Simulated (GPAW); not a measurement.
Here is a GPAW 26.7.0 calculation.

Contents of TaRu.xyz:

```xyz
2
Lattice="1.6541220000 -2.3416130000 0.0000000000 1.6541220000 2.3416130000 0.0000000000 0.0000000000 0.0000000000 4.1624230000" Properties=species:S:1:pos:R:3 pbc="T T T"
Ta     1.6541220000      0.0000000000      2.0812115000
Ru     0.0000000000      0.0000000000      0.0000000000
```

Potentials or basis: GPAW PAW data sets (gpaw-data 1.2.1), pw.

Command:

```console
$ OMP_NUM_THREADS=1 gpaw run TaRu.xyz -p 'mode=PW(600),xc=PBE,kpts={size:(10,10,7),gamma:True},occupations={name:fermi-dirac,width:0.05},nbands=28,convergence={density:1e-05,energy:1e-05},maxiter=150,txt=gpaw.txt' --properties efs -w gs.gpw
```

Problem. Estimate the band gap on the k mesh.

Solution. None (metal or under the smearing width).

Problem. What does it give for the pressure?

Solution. -0.6 GPa.

Stress tensor (GPa, compression positive):
```
 0.55  0.00  0.00
 0.00 -2.53  0.00
 0.00  0.00  0.32
```

Spin-orbit coupling is left out, which matters for the levels of Ta.

The PBE single point behind this (2 atoms in its input) took 49 s of wall time on one thread of Intel Xeon Platinum 8581C (Emerald Rapids). The host was shared, so the time is rough.
